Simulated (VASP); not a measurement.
**SrSiGe under changes of volume**

One of the cells (25.066 Å³/atom); the others are scaled copies at fixed shape and fractional positions:

```xyz
3
Lattice="4.3629 0.0000 0.0000 -2.1815 3.7784 0.0000 0.0000 0.0000 4.5616" Properties=species:S:1:pos:R:3 pbc="T T T"
Sr    2.1815    1.2595    0.0000
Ge    0.0000    0.0000    2.2808
Si    0.0000    2.5189    2.2808
```

The cell comes from a database or a generator and needn't be the stable form of this composition.

```yaml
Program: VASP 6.6.1
Functional: PBE
Potentials_or_basis: VASP PAW PBE potentials, release 64 (Sr_sv, Ge_d, Si)
Cutoff: 520 eV
k_mesh: 7 × 7 × 6
Occupations: fermi-dirac, width 0.05 eV
Spin: no spin polarisation
```

| volume (Å³/atom) | energy over the lowest point (meV/atom) | pressure (GPa) |
| --- | --- | --- |
| 23.100 | 14.04 | 3.4 |
| 23.591 | ? | ? |
| 24.083 | 0.55 | 1.1 |
| 25.066 | 0.00 | -0.8 |
| 25.557 | 3.76 | -1.6 |
| 26.049 | 9.84 | -2.3 |

Task: What does the run at 23.591 Å³/atom give?

Result: Energy over the lowest point 5.50 meV/atom; pressure 2.2 GPa.

Worked out: A Birch-Murnaghan fit of order 3 (a polynomial in V^(-2/3)) to the other rows has its minimum at 24.61 Å³/atom with B0 = V·E''(V) = 47 GPa and B' = 4.5 at fixed shape and positions, which overstates the stiffness. It gives 5.50 meV/atom at 23.591 Å³/atom, against the run's 5.50, and -dE/dV = 2.2 GPa, against 2.2.

Energies are extrapolated to zero smearing.

Cost: 6 timed runs behind this (PBE equation of state; inputs of 3 atoms) took 35 to 57 s of wall time each (median 42 s), on one MPI rank of Intel Xeon Platinum 8259CL (Skylake/Cascade Lake). Launch command: `mpirun -np 1 vasp_std > vasp.out`. The hosts were shared, so the times are rough.
